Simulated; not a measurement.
## CoPd3 under changes of volume

One of the cells (14.271 Å³/atom); the others are scaled copies at fixed shape and fractional positions:

```
CELL_PARAMETERS angstrom
3.85037 0.00000 0.00000
0.00000 3.85037 0.00000
0.00000 0.00000 3.85037
ATOMIC_POSITIONS crystal
Pd 0.50000 0.50000 0.00000
Pd 0.50000 0.00000 0.50000
Pd 0.00000 0.50000 0.50000
Co 0.00000 0.00000 0.00000
```

The cell comes from a database or a generator and needn't be the stable form of this composition.

| Quantity | Value |
| --- | --- |
| Program | unnamed code |
| Functional | PBE |
| Potentials or basis | built-in PAW |
| Cutoff | 420 eV (not typed: the program's choice for these potentials) |
| k mesh | 7 × 7 × 7 |
| Occupations | fermi-dirac, width 0.05 eV |
| Spin | collinear spin, ferromagnetic start |
| Starting moments | [0.0, 0.0, 0.0, 2.0] μB |

```tsv
volume (Å³/atom)	energy over the lowest point (meV/atom)	pressure (GPa)	moment (μB per cell)
13.415	?	?	?
13.700	20.02	10.0	2.99
13.985	6.35	5.6	3.01
14.271	0.00	1.8	3.02
14.556	0.09	-1.6	3.03
14.842	5.85	-4.6	3.04
15.127	16.58	-7.2	3.05
```

Question: What does the run at 13.415 Å³/atom give?

Answer: Energy over the lowest point 42.01 meV/atom; pressure 15.0 GPa; moment 2.97 μB per cell.

Worked out: A Birch-Murnaghan fit of order 3 (a polynomial in V^(-2/3)) to the other rows has its minimum at 14.41 Å³/atom with B0 = V·E''(V) = 171 GPa and B' = 5.5. It gives 41.98 meV/atom at 13.415 Å³/atom, against the run's 42.01, and -dE/dV = 14.9 GPa, against 15.0. A straight line through the other rows of the moment, of slope 0.04 μB per Å³/atom, extrapolates to 2.98 μB, against the run's 2.97.

Energies are extrapolated to zero smearing.

Cost: 7 timed runs behind this (PBE single point; inputs of 4 atoms) took 6.1 to 13 s of wall time each (median 8.7 s), on 2 threads of Intel Xeon Platinum 8375C (Ice Lake). Launch command: `dft run input.yaml --threads 2 --pin off --max-ram 5120MiB --backend cpu --events-out ev --progress --plain --runs-dir out`. The hosts were shared, so the times are rough. The program was a development build.
